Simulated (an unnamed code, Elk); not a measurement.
**unnamed-code LAPW against Elk on MgF$_{2}$**

```
Mg F
1.0
     4.62130    0.00000    0.00000
     0.00000    4.62130    0.00000
     0.00000    0.00000    3.01590
Mg F
2 4
Cartesian
  0.0000 0.0000 0.0000
  2.3106 2.3106 1.5079
  1.3993 1.3993 0.0000
  0.9113 3.7100 1.5079
  3.2220 3.2220 0.0000
  3.7100 0.9113 1.5079
```

Atoms are numbered in the order listed.

Conventional cell: a = 4.621 Å, b = 4.621 Å, c = 3.016 Å, α = 90.00°, β = 90.00°, γ = 90.00°. Mg (atom 1) is surrounded by 6 F at 1.98 Å. F (atom 3) is surrounded by 3 Mg at 1.98 Å.

The cell comes from COD entry 9007534, which wasn't checked; take it as a given geometry.

Levels of theory: DFT, PBE, all-electron LAPW, scalar-relativistic (unnamed code); DFT, PBE, all-electron APW+lo, Dirac cores, scalar-relativistic bands (Elk 11.2.3 with local patches).

For LAPW: a Γ-centred 5×5×7 k mesh, Fermi–Dirac smearing of 0.02 eV, basis error target 1 meV/atom, no spin polarisation. Elk uses a Γ-centred 5×5×7 k mesh, Fermi–Dirac smearing of 0.0272 eV, R·Kmax = 7.5 on the mean sphere radius, lmax = 10; local orbitals for empty d or f shells were added to the species files.

Levels are in eV from the valence-band top of each run, named by the unnamed code's filling and matched by band index.

```tsv
quantity	unnamed code	Elk	difference
band gap (eV)	7.231	7.221	-0.010
third level below zero at M (0.500, 0.500, 0.000)	-0.965	-0.982	-0.017
highest filled level at M (0.500, 0.500, 0.000)	-0.806	-0.807	-0.001
third level below zero at A (0.500, 0.500, 0.500)	-0.627	-0.630	-0.003
highest filled level at A (0.500, 0.500, 0.500)	-0.493	-0.502	-0.009
third level below zero at R (0.000, 0.500, 0.500)	-0.750	-0.761	-0.011
highest filled level at R (0.000, 0.500, 0.500)	-0.681	-0.685	-0.004
Vzz at Mg1 (10²¹ V/m²; the unnamed code by crystal-made datasets)	0.618	0.620	+0.002
Vzz at F3 (10²¹ V/m²; the unnamed code by crystal-made datasets)	-4.818	-5.122	-0.304
```

**Question.** How closely do the listed levels (all under 8 eV) agree, and where least?

**Answer.** On average within 7 meV; the largest difference is 17 meV, for the third level below zero at M (0.500, 0.500, 0.000). Mesh, smearing or basis can differ between the runs, so the differences give a measure of numerical error and don't rank the programs.

Wall times with 6 atoms in the input: unnamed code (2 runs), 10 to 16 s each on 2 threads of Intel Xeon 6975P-C (Granite Rapids). The hosts were shared, so the times are rough. The unnamed code was a development build.
